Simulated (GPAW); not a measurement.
Si2Ni:

```xyz
3
Lattice="0.0000 2.7030 2.7030 2.7030 0.0000 2.7030 2.7030 2.7030 0.0000" Properties=species:S:1:pos:R:3 pbc="T T T"
Ni    0.0000    0.0000    0.0000
Si    4.0545    4.0545    4.0545
Si    1.3515    1.3515    1.3515
```

- Program: GPAW 26.7.0
- Task: relaxation of cell and atoms
- Functional: PBEsol
- Dispersion: D3(BJ)+ATM
- Potentials or basis: PAW data sets generated in the run's folder for this functional
- Cutoff: 600 eV
- Basis: pw
- k mesh: 7 × 7 × 7
- Occupations: fermi-dirac, width 0.05 eV
- Spin: collinear spin, ferromagnetic start
- Starting moments: [1.0, 0.0, 0.0] μB

At the start: pressure -4.1 GPa; volume 13.17 Å³/atom.

Task: Where does the relaxation end?

Result: Over 3 steps the energy falls by 4.1 meV/atom and the volume is 12.84 Å³/atom (-2.5 %); space group Fm-3m (No. 225, to 0.05 Å); moment 0.00 μB per cell.

The path:
| step | energy change (eV) | largest force (eV/Å) | pressure (GPa) | volume (Å³) |
| --- | --- | --- | --- | --- |
| 1 | 0.0000 | 0.0000 | -4.11 | 39.50 |
| 2 | -0.0044 | 0.0000 | -3.34 | 39.31 |
| 3 | -0.0124 | 0.0000 | 0.12 | 38.52 |

Final structure:
```
Ni Si
1.0
     0.00000    2.68042    2.68042
     2.68042    0.00000    2.68042
     2.68042    2.68042    0.00000
Ni Si
1 2
Cartesian
  0.0000 0.0000 0.0000
  4.0206 4.0206 4.0206
  1.3402 1.3402 1.3402
```

Caveat: each step starts from the last one's moments, so a moment once lost doesn't come back; the stock nickel data set gives pressures a few GPa off other programs; the real-space grid changes only in steps as the cell moves; pairwise dispersion overbinds metals, which lowers pressure and volume.

The GPAW run behind this (3 atoms in its input) took 2.9 min of wall time on one thread of Arm Neoverse N1. The host was shared with other jobs.
